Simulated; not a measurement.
## NaGdSe2: the effect of functional

NaGdSe2:

```xyz
4
Lattice="2.0572 1.1877 6.8189 -2.0572 1.1877 6.8189 0.0000 -2.3754 6.8189" Properties=species:S:1:pos:R:3 pbc="T T T"
Gd    0.0000    0.0000    0.0000
Se    0.0000    0.0000    5.2260
Se    0.0000    0.0000   15.2308
Na    0.0000    0.0000   10.2284
```

The cell comes from a database or a generator and needn't be the stable form of this composition.

The cell isn't the ideal one: volume scaled by 0.96.

Alike in all runs:

```yaml
Program: an electronic-structure code
Task: single point
Potentials_or_basis: built-in PAW
k_mesh: 8 × 8 × 8
Occupations: fermi-dirac, width 0.05 eV
Spin: collinear spin, ferromagnetic start
Starting_moments: "[7.0, 0.0, 0.0, 0.0] μB"
```

One run gave: gap on the mesh 1.85 eV; pressure 2.6 GPa; largest force 0.23 eV/Å. Which functional did it use?
A. r2SCAN
B. LDA
C. PBEsol

A.

| functional | cutoff | gap on the mesh (eV) | pressure (GPa) | largest force (eV/Å) |
| --- | --- | --- | --- | --- |
| LDA | 420 eV (not typed: the program's choice for these potentials) | 1.19 | -1.3 | 0.08 |
| PBEsol | 420 eV (not typed: the program's choice for these potentials) | 1.33 | 0.7 | 0.01 |
| r2SCAN | 500 eV (not typed: the program's choice for these potentials) | 1.85 | 2.6 | 0.23 |

Caveats: spin-orbit coupling is left out, which moves the levels of the heavy elements; a cell with one magnetic atom can't hold antiferromagnetic order, which such compounds often take; without U or exact exchange the f levels are misplaced, which can shift volumes; the PAW data sets come from PBE, with cores solved anew for the run's functional, which leaves a small shift of forces and pressure; the magnetic or orbital state may not be the lowest (some runs).

A k mesh can miss the band edges.

Wall times with 4 atoms in the input: PBEsol single point, 41 s; LDA single point, 52 s; r2SCAN single point, 86 s. They ran on 2 threads of Intel Xeon at 2.5 GHz (Skylake/Cascade Lake). Launch command: `dft run input.yaml --threads 2 --pin off --max-ram 5632MiB --backend cpu --events-out ev --progress --plain --runs-dir out`. This isn't a like-for-like benchmark. The hosts were shared, and the program was a development build.
